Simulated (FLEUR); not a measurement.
# ScF3 under changes of volume

One of the cells (16.150 Å³/atom); the others are scaled copies at fixed shape and fractional positions:

```xyz
4
Lattice="4.0125 0.0000 0.0000 0.0000 4.0125 0.0000 0.0000 0.0000 4.0125" Properties=species:S:1:pos:R:3 pbc="T T T"
Sc    0.0000    0.0000    0.0000
F     0.0000    0.0000    2.0062
F     0.0000    2.0062    0.0000
F     2.0062    0.0000    0.0000
```

```yaml
Program: FLEUR MaX-R8.1 (later development tree)
Functional: LDA (Perdew-Zunger)
Potentials_or_basis: all-electron
Basis: FLAPW
Kmax: 5.08 1/bohr
k_mesh: 7 × 7 × 7
Occupations: fermi-dirac, width 0.05 eV
Spin: no spin polarisation
```

| volume (Å³/atom) | energy over the lowest point (meV/atom) | gap on the mesh (eV) |
| --- | --- | --- |
| 15.181 | ? | ? |
| 15.504 | 0.00 | 6.44 |
| 16.150 | 3.38 | 6.24 |
| 16.796 | 21.61 | 6.03 |
| 17.119 | 35.68 | 5.94 |

Question: What does the run at 15.181 Å³/atom give?

Answer: Energy over the lowest point 5.21 meV/atom; gap on the mesh 6.55 eV.

Worked out: A Birch-Murnaghan fit of order 2 (a polynomial in V^(-2/3)) to the other rows has its minimum at 15.70 Å³/atom with B0 = V·E''(V) = 104 GPa. It gives 5.05 meV/atom at 15.181 Å³/atom, against the run's 5.21. A straight line through the other rows of the gap, of slope -5.09 eV per unit of ln V, extrapolates to 6.55 eV, against the run's 6.55.

Energies are extrapolated to zero smearing.

Caveats: an odd mesh through Γ misses points on the zone boundary, where band edges often lie.

Timing: 5 timed runs behind this (inputs of 4 atoms) took 1.8 to 2.3 min of wall time each (median 2 min), on one thread of Arm Neoverse V1. Launch command: `inpgen -f crystal.txt -profile fastHighL; fleur_MPI`. The hosts were shared with other jobs, which can slow a run.
